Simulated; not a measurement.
# SrCd: response to uniaxial strain along a

One table from this session's results is given with a row withheld; the runs are named, their logs left out.

Computed with an electronic-structure code (DFT r2SCAN, scalar-relativistic, plane waves, PAW, unless a step's input says otherwise).

## Starting point

It takes space group Pm-3m (No. 221, cubic). The conventional cell has a = 4.003 Å, b = 4.003 Å, c = 4.003 Å, α = 90.00°, β = 90.00°, γ = 90.00°. Sr (site symmetry m-3m) is surrounded by 8 Cd at 3.47 Å. Cd (site symmetry m-3m) has 8 Sr at 3.47 Å in its first shell of neighbours.

Coordinates:

```cif
data_structure
_symmetry_space_group_name_H-M 'P 1'
_symmetry_Int_Tables_number 1
_cell_length_a 4.0030
_cell_length_b 4.0030
_cell_length_c 4.0030
_cell_angle_alpha 90.000
_cell_angle_beta 90.000
_cell_angle_gamma 90.000
_cell_volume 64.14
loop_
_atom_site_label
_atom_site_type_symbol
_atom_site_fract_x
_atom_site_fract_y
_atom_site_fract_z
_atom_site_occupancy
Sr1 Sr 0.50000 0.50000 0.50000 1
Cd1 Cd 0.00000 0.00000 0.00000 1
```

The structure comes from the Crystallography Open Database.

The first run:

(A quick probe on a coarse mesh, which set the mesh and smearing, is not shown.)

File input.yaml:

```yaml
crystal:
  lattice:
    - [4.003, 0.0, 0.0]
    - [0.0, 4.003, 0.0]
    - [0.0, 0.0, 4.003]
  atoms:
    - { symbol: Sr, position: [0.5, 0.5, 0.5] }
    - { symbol: Cd, position: [0.0, 0.0, 0.0] }
basis:
  ecutwfc: 500
kpoints:
  mp_grid: { grid: [10, 10, 10] }
hamiltonian:
  xc: r2scan
scf:
  occupations: { method: gaussian, width: 0.1 }
output:
  forces: true
  stress: true
  eigenvalues: true
  write_density: true
  write_potential: true
  elf: true
  volumetric_format: npy
relax:
  adjacent_minimum: "off"
  f_tol: 0.005
  max_steps: 80
  cell: { stress_tol: 0.05 }
```

The run is started by

```bash
dft run input.yaml --threads 1 --pin off --max-ram 2560MiB --backend cpu --events-out ev --progress --plain --runs-dir out
```

Steps of the session up to this table: Relaxing cell and atoms; Reference cell for the strains; The cell strained by -2.0 %; Strain +2.0 %; Strain -4.0 %; Strain +4.0 %; At -6.0 %; At +6.0 %.

One table of the session follows, with a row left open; its other results are not shown here.

Lengths are those of the vectors of the cell that was run; stresses in GPa:

```
strain (%)  ΔE (meV/atom)  a (Å)  b (Å)  c (Å)
      -6.0           10.6  3.801  4.119  4.119
      -4.0            4.6  3.882  4.093  4.093
      -2.0              ?      ?      ?      ?
      +0.0            0.0  4.044  4.044  4.044
      +2.0            1.3  4.125  4.015  4.015
      +4.0            5.2  4.206  3.991  3.991
      +6.0           11.4  4.287  3.967  3.967
```

Q: Estimate the row for strain (%) = -2.0 from the others.

Worked estimate for «ΔE (meV/atom)». A straight line through the neighbours (-4.0, 4.6) and (0.0, 0.0) gives 4.6 + (0.0 − 4.6) × (-2.0 + 4.0) / (0.0 + 4.0) = 2.3; a parabola fitted to 4 rows on both sides gives 1.1.

The run gave: ΔE (meV/atom): 1.1; a (Å): 3.963; b (Å): 4.065; c (Å): 4.065. In «ΔE (meV/atom)» the line misses by +1.2 and the parabola by 0.0.

ΔE is over the unstrained cell. Stress in GPa, positive in compression, on the Cartesian axes of the input. 

Wall times with 2 atoms in the input: r2SCAN single point (2 runs), 2.6 to 18 s each; r2SCAN cell relaxation (7 runs), 39 s to 1.9 min each. They ran on one thread of AMD EPYC 7R43 (Zen 3) or Arm Neoverse V1. Each time covers all that its run computed. The hosts were shared, so the times are rough. The program was a development build.
